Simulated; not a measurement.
**Structure relaxation of Te8Rh3**

Method: DFT PBE, scalar-relativistic, plane waves, PAW. Cutoff 420 eV, Γ-centred k mesh, Gaussian smearing, no spin polarisation in the final step.

This is the end of a relaxation of cell and atoms.

```yaml
crystal:
  lattice:
    - [4.64473, 2.68163, 3.70312]
    - [-4.64473, 2.68163, 3.70312]
    - [0.00000, -5.36327, 3.70312]
  atoms:
    - { symbol: Te, position: [0.63134, 0.63134, 0.63134] }
    - { symbol: Te, position: [0.36866, 0.36866, 0.36866] }
    - { symbol: Te, position: [0.37376, 0.86990, 0.12368] }
    - { symbol: Te, position: [0.86990, 0.12368, 0.37376] }
    - { symbol: Te, position: [0.12368, 0.37376, 0.86990] }
    - { symbol: Te, position: [0.62624, 0.13010, 0.87632] }
    - { symbol: Te, position: [0.13010, 0.87632, 0.62624] }
    - { symbol: Te, position: [0.87632, 0.62624, 0.13010] }
    - { symbol: Rh, position: [0.50000, 0.50000, 0.00000] }
    - { symbol: Rh, position: [0.50000, 0.00000, 0.50000] }
    - { symbol: Rh, position: [0.00000, 0.50000, 0.50000] }
```

The zero of energy is the elements' standard structures at the same level; no fitted shifts are applied.

Question: What space group does it have?

Answer: R-3 (No. 148). Conventional cell: a = 9.289 Å, c = 11.109 Å. Te on Wyckoff site c (2 atoms of the primitive cell) is coordinated by 3 Rh at 2.71 Å and 1 Te at 2.92 Å; Te on Wyckoff site f (6 atoms of the primitive cell) has 2 Rh at 2.68–2.69 Å and 1 Te at 2.87 Å; around Rh lie 6 Te at 2.68–2.71 Å.

Question: What is its formation energy per atom?

Answer: -0.35 eV/atom.

Question: Is it a metal?

Answer: Yes, bands cross the Fermi level on the 6×6×6 mesh.

The final run used a 6×6×6 mesh on its 11-atom cell and 0.10 eV smearing. For metals, differences of a few meV/atom aren't resolved. Spin–orbit coupling is left out.

Cost: 2 runs of about 12 core-minutes in all, on Intel Xeon Platinum 8259CL (Skylake/Cascade Lake) (shared hosts).